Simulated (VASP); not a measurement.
# FeBiO3 (R-3m) in VASP: single point with PBE

Aim: the single point of FeBiO3 with PBE.

Program: VASP 6.6.1. These are calculated values, not measurements. Logs are shortened: lines on timing, memory, paths and dates and some standing lists are left out, and cuts for length are marked.

## (1) Starting point

Symmetry: R-3m, No. 166, trigonal system. The conventional cell has a = 5.569 Å, b = 5.569 Å, c = 6.893 Å, α = 90.00°, β = 90.00°, γ = 120.00°. Bi (site symmetry -3m) has 12 O at 2.78 to 2.80 Å as nearest neighbours. Fe (site symmetry -3m) has 6 O at 1.98 Å as nearest neighbours. Around O (site symmetry 2/m) lie 2 Fe at 1.98 Å.

Measurements of this composition are mostly on another form, of space group No. 161.

## (2) Single point, PBE, collinear spin, typed start

Input file INCAR:

```
SYSTEM = FeBiO3
PREC = Accurate
ENCUT = 520
EDIFF = 1E-6
ISMEAR = -1
SIGMA = 0.05
LREAL = .False.
LASPH = .True.
NELM = 150
ALGO = Normal
ISIF = 2
LWAVE = .False.
LCHARG = .False.
ISPIN = 2
MAGMOM = 0 4.5 0 0 0
LORBIT = 11
LMAXMIX = 4
GGA = PE
NBANDS = 32
```

Input file KPOINTS:

```
regular mesh
0
Gamma
  7 7 7
  0 0 0
```

Input file POSCAR:

```
FeBiO3
1.0
    2.7847143978      1.6077556072      2.2975621059
   -2.7847143978      1.6077556072      2.2975621059
    0.0000000000     -3.2155112144      2.2975621059
Bi Fe O
1 1 3
Direct
    0.0000000000      0.0000000000      0.0000000000
    0.5000000000      0.5000000000      0.5000000000
    0.5000000000      0.5000000000      0.0000000000
    0.5000000000      0.0000000000      0.5000000000
    0.0000000000      0.5000000000      0.5000000000
```

Potentials or basis: VASP PAW PBE potentials, release 64 (Bi_d, Fe, O).

On the command line:

```console
cat potpaw_PBE.64/Bi_d/POTCAR potpaw_PBE.64/Fe/POTCAR potpaw_PBE.64/O/POTCAR > POTCAR
mpirun -np 1 vasp_std > vasp.out
```

OUTCAR:

```text
SYSTEM = FeBiO3
   PREC = Accurate
   ENCUT = 520
   EDIFF = 1E-6
   ISMEAR = -1
   LREAL = .False.
   LASPH = .True.
   NELM = 150
   ISIF = 2
   ISPIN = 2
   LORBIT = 11
   GGA = PE

 ion  position               nearest neighbor table
   1  0.000  0.000  0.000-   3 2.78   3 2.78   4 2.78   5 2.78   5 2.78   4 2.78   5 2.80   4 2.80
                             5 2.80   4 2.80   3 2.80   3 2.80   2 3.41   2 3.41   2 3.41   2 3.41
   2  0.500  0.500  0.500-   4 1.98   5 1.98   4 1.98   5 1.98   3 1.98   3 1.98   1 3.41   1 3.41
                             1 3.41   1 3.41   1 3.41   1 3.41   1 3.45   1 3.45
   3  0.500  0.500  0.000-   2 1.98   2 1.98   1 2.78   1 2.78   1 2.80   1 2.80
   4  0.500  0.000  0.500-   2 1.98   2 1.98   1 2.78   1 2.78   1 2.80   1 2.80
   5  0.000  0.500  0.500-   2 1.98   2 1.98   1 2.78   1 2.78   1 2.80   1 2.80

  LATTYP: Found a trigonal (rhomboedric) cell.
 ALAT       =     3.9520000000
 COS(alpha) =     0.0069812603

  Lattice vectors:

 A1 = (   2.7847143978,   1.6077556072,   2.2975621059)
 A2 = (  -2.7847143978,   1.6077556072,   2.2975621059)
 A3 = (   0.0000000000,  -3.2155112144,   2.2975621059)

Analysis of symmetry for initial positions (statically):
=====================================================================
 Subroutine PRICEL returns:
 Original cell was already a primitive cell.

 Routine SETGRP: Setting up the symmetry group for a
 trigonal (rhombohedral) supercell.

 Subroutine GETGRP returns: Found 12 space group operations
 (whereof 12 operations were pure point group operations)
 out of a pool of 12 trial point group operations.

The static configuration has the point symmetry D_3d.

Analysis of symmetry for dynamics (positions and initial velocities):
=====================================================================
 Subroutine PRICEL returns:
 Original cell was already a primitive cell.

 Routine SETGRP: Setting up the symmetry group for a
 trigonal (rhombohedral) supercell.

 Subroutine GETGRP returns: Found 12 space group operations
 (whereof 12 operations were pure point group operations)
 out of a pool of 12 trial point group operations.

The dynamic configuration has the point symmetry D_3d.

Analysis of structural, dynamic, and magnetic symmetry:
=====================================================================
 Subroutine PRICEL returns:
 Original cell was already a primitive cell.

 Routine SETGRP: Setting up the symmetry group for a
 trigonal (rhombohedral) supercell.

 Subroutine GETGRP returns: Found 12 space group operations
 (whereof 12 operations were pure point group operations)
 out of a pool of 12 trial point group operations.

The overall configuration has the point symmetry D_3d.

 Subroutine INISYM returns: Found 12 space group operations
 (whereof 12 operations are pure point group operations),
 and found     1 'primitive' translations

----------------------------------------------------------------------------------------

                                     Primitive cell

  volume of cell :      61.7190

  direct lattice vectors                    reciprocal lattice vectors
     2.784714398  1.607755607  2.297562106     0.179551627  0.103664180  0.145081316
    -2.784714398  1.607755607  2.297562106    -0.179551627  0.103664180  0.145081316
     0.000000000 -3.215511214  2.297562106     0.000000000 -0.207328360  0.145081316

  length of vectors
     3.952000000  3.952000000  3.952000000     0.253048685  0.253048685  0.253048685

  position of ions in fractional coordinates (direct lattice)
     0.000000000  0.000000000  0.000000000
     0.500000000  0.500000000  0.500000000
     0.500000000  0.500000000  1.000000000
     0.500000000  1.000000000  0.500000000
     1.000000000  0.500000000  0.500000000

  ion indices of the primitive-cell ions
   primitive index   ion index
                 1           1
                 2           2
                 3           3
                 4           4
                 5           5

----------------------------------------------------------------------------------------

 KPOINTS: regular mesh

Automatic generation of k-mesh.
 Grid dimensions read from file:
[... 27 lines left out ...]
  0.285714  0.142857  0.000000     12.000000
[... 16 lines left out ...]
  0.285714  0.285714  0.142857      6.000000
  0.428571  0.285714  0.142857     12.000000
 [... further k-points ...]
   k-points           NKPTS =     44   k-points in BZ     NKDIM =     44   number of bands    NBANDS=     32
   number of dos      NEDOS =    301   number of ions     NIONS =      5
   total plane-waves  NPLWV =  27000
   dimension x,y,z NGX =    30 NGY =   30 NGZ =   30
   dimension x,y,z NGXF=    60 NGYF=   60 NGZF=   60
   ions per type =               1   1   3
   NGX,Y,Z   is equivalent  to a cutoff of  12.62, 12.62, 12.62 a.u.
   NGXF,Y,Z  is equivalent  to a cutoff of  25.24, 25.24, 25.24 a.u.
 SYSTEM =  FeBiO3
   PREC   = accura    normal or accurate (medium, high low for compatibility)
   ISTART =      0    job   : 0-new  1-cont  2-samecut
   ICHARG =      2    charge: 1-file 2-atom 10-const
   ISPIN  =      2    spin polarized calculation?
   LNONCOLLINEAR =      F non collinear calculations
   LSORBIT =      F    spin-orbit coupling
   LASPH  =      T    aspherical Exc in radial PAW
   ENCUT  =  520.0 eV  38.22 Ry    6.18 a.u.   7.35  7.35  7.35*2*pi/ulx,y,z
   NELM   =    150;   NELMIN=  2; NELMDL= -5     # of ELM steps
   EDIFF  = 0.1E-05   stopping-criterion for ELM
   LREAL  =      F    real-space projection
   EDIFFG = 0.1E-04   stopping-criterion for IOM
   NSW    =      0    number of steps for IOM
   IBRION =     -1    ionic relax: 0-MD 1-quasi-New 2-CG
   NFREE  =      0    steps in history (QN), initial steepest desc. (CG)
   ISIF   =      2    stress and relaxation
   ISYM   =      2    0-nonsym 1-usesym 2-fastsym
   POTIM  = 0.5000    time-step for ionic-motion
   TEBEG  =    0.0;   TEEND  =   0.0 temperature during run
   PSTRESS=    0.0 pullay stress
   NELECT =      41.0000    total number of electrons
   NUPDOWN=      -1.0000    fix difference up-down
   EMIN   =  10.00;   EMAX   =-10.00  energy-range for DOS
   EFERMI =   0.00;   METHOD = LEGACY
   ISMEAR =    -1;   SIGMA  =   0.05  broadening in eV -4-tet -1-fermi 0-gaus
   EFERMI_NEDOS =   21; number of points for ismear=-14 and -15
   IALGO  =     38    algorithm
   IMIX   =      4    mixing-type and parameters
     AMIX     =   0.40;   BMIX     =  1.00
     AMIX_MAG =   1.60;   BMIX_MAG =  1.00
  volume/ion in A,a.u.               =      12.34        83.30
  Fermi-wavevector in a.u.,A,eV,Ry     =   1.428443  2.699367 27.762017  2.040451
  Thomas-Fermi vector in A             =   2.548505
   LORBIT       =     11    0 simple, 1 ext, 2 COOP (PROOUT), +10 PAW based schemes
   GGA     = PE    functional components
   LHFCALC =     F    Hartree Fock is set to
   AEXX    =    0.0000 exact exchange contribution
   IVDW    =     0    specifies the selected vdW correction
   LEPSILON=     F    determine dielectric tensor
   LRPA    =     F    only Hartree local field effects (RPA)
 spin polarized calculation
  energy-cutoff  :      520.00
  volume of cell :       61.72
 maximum number of plane-waves:      1689
 NGX is ok and might be reduce to    30
   NGX = 15   NGY = 15   NGZ = 15

 number of electron      40.9999999 magnetization       3.2796849

 Free energy of the ion-electron system (eV)
  ---------------------------------------------------
  ext. energy  EPLUGINS =         0.00000000
  ---------------------------------------------------
  free energy    TOTEN  =       -32.15074915 eV

  energy without entropy =      -32.13238423  energy(sigma->0) =      -32.14156669

 E-fermi :   7.1756     XC(G=0): -11.5559

 val. band max:        7.1755612621   @ k =   0.4286   0.0000   0.0000
 cond. band min:       7.2539588849   @ k =  -0.2857   0.2857   0.0000
 fundamental gap:      0.0783976227
 Fermi energy:         7.1755782450

 spin component 1

 k-point     1 :       0.0000    0.0000    0.0000
  band No.  band energies     occupation
      1     -17.2888      1.00000
      2     -17.2888      1.00000
      3     -17.2287      1.00000
      4     -17.2264      1.00000
      5     -17.2264      1.00000
      6     -12.7174      1.00000
[... 829 lines left out ...]
     31      19.3836      0.00000
     32      19.9837      0.00000

 [... further k-points ...]

 spin component 2

 k-point     1 :       0.0000    0.0000    0.0000
  band No.  band energies     occupation
      1     -17.2880      1.00000
      2     -17.2880      1.00000
      3     -17.2300      1.00000
      4     -17.2284      1.00000
      5     -17.2284      1.00000
      6     -12.5627      1.00000
[... 829 lines left out ...]
     31      19.6007      0.00000
     32      20.1124      0.00000

 [... further k-points ...]

------------------------ aborting loop because EDIFF is reached ----------------------------------------

  FORCE on cell =-STRESS in cart. coord.  units (eV):
  Direction    XX          YY          ZZ          XY          YZ          ZX
  --------------------------------------------------------------------------------------
  -------------------------------------------------------------------------------------
  Total       -3.5575513     -3.5575513     -3.9479770      0.0000000      0.0000000      0.0000000
  in kB      -92.3512010    -92.3512010   -102.4863432      0.0000000      0.0000000      0.0000000
  external PRESSURE =     -95.7295818 kB  Pullay stress =       0.0000000 kB

 VOLUME and BASIS-vectors are now :
 -----------------------------------------------------------------------------
  energy-cutoff  :      520.00
  volume of cell :       61.72
      direct lattice vectors                 reciprocal lattice vectors
     2.784714398  1.607755607  2.297562106     0.179551627  0.103664180  0.145081316
    -2.784714398  1.607755607  2.297562106    -0.179551627  0.103664180  0.145081316
     0.000000000 -3.215511214  2.297562106     0.000000000 -0.207328360  0.145081316

 POSITION                                       TOTAL-FORCE (eV/Angst)
 -----------------------------------------------------------------------------------
      0.00000      0.00000      0.00000         0.000000     -0.000000     -0.000000
      0.00000      0.00000      3.44634         0.000000     -0.000000      0.000000
      0.00000      1.60776      2.29756         0.000000      0.000000     -0.000000
      1.39236     -0.80388      2.29756        -0.000000     -0.000000     -0.000000
     -1.39236     -0.80388      2.29756        -0.000000     -0.000000     -0.000000
 -----------------------------------------------------------------------------------
    total drift:                               -0.000000      0.000000      0.000000

  FREE ENERGIE OF THE ION-ELECTRON SYSTEM (eV)
  ---------------------------------------------------
  free  energy   TOTEN  =       -32.1507491462 eV

  energy  without entropy=      -32.1323842275  energy(sigma->0) =      -32.14156669

 total charge

# of ion       s       p       d       tot
------------------------------------------
    1        1.665   0.690   9.961  12.316
    2        0.379   0.572   6.051   7.002
    3        1.579   3.360   0.000   4.939
    4        1.579   3.360   0.000   4.939
    5        1.579   3.360   0.000   4.939
--------------------------------------------------
tot          6.782  11.342  16.013  34.136

 magnetization (x)

# of ion       s       p       d       tot
------------------------------------------
    1        0.002  -0.006   0.000  -0.004
    2        0.022   0.023   2.903   2.948
    3        0.010   0.070   0.000   0.081
    4        0.010   0.070   0.000   0.081
    5        0.010   0.070   0.000   0.081
--------------------------------------------------
tot          0.055   0.227   2.903   3.185
```

It took 2.7 min on 1 thread of Intel Xeon Platinum 8259CL at 2.50GHz (Skylake/Cascade Lake), shared host; peak memory 0.28 GiB.

What came out:

| Quantity | Value |
| --- | --- |
| Free energy | -32.1507 eV |
| Pressure | -9.6 GPa |
| Band gap on the k mesh | none (metal or under the smearing width) |
| Net moment | 3.28 μB per cell |
| Site moments | Bi -0.00; Fe +2.95; O +0.08 μB |
| Valence electrons inside the program's atomic spheres | Bi 12.32; Fe 7.00; O 4.94 |

Caveat: spin-orbit coupling is left out, which moves the levels of the heavy elements; a cell with one magnetic atom can't hold antiferromagnetic order, which such compounds often take; semilocal functionals often make such compounds metallic where correlation or magnetic order opens a gap, which also shifts bond lengths. With open d or f shells a metallic result of PBE can be an artefact of self-interaction; +U or a hybrid may open a gap.
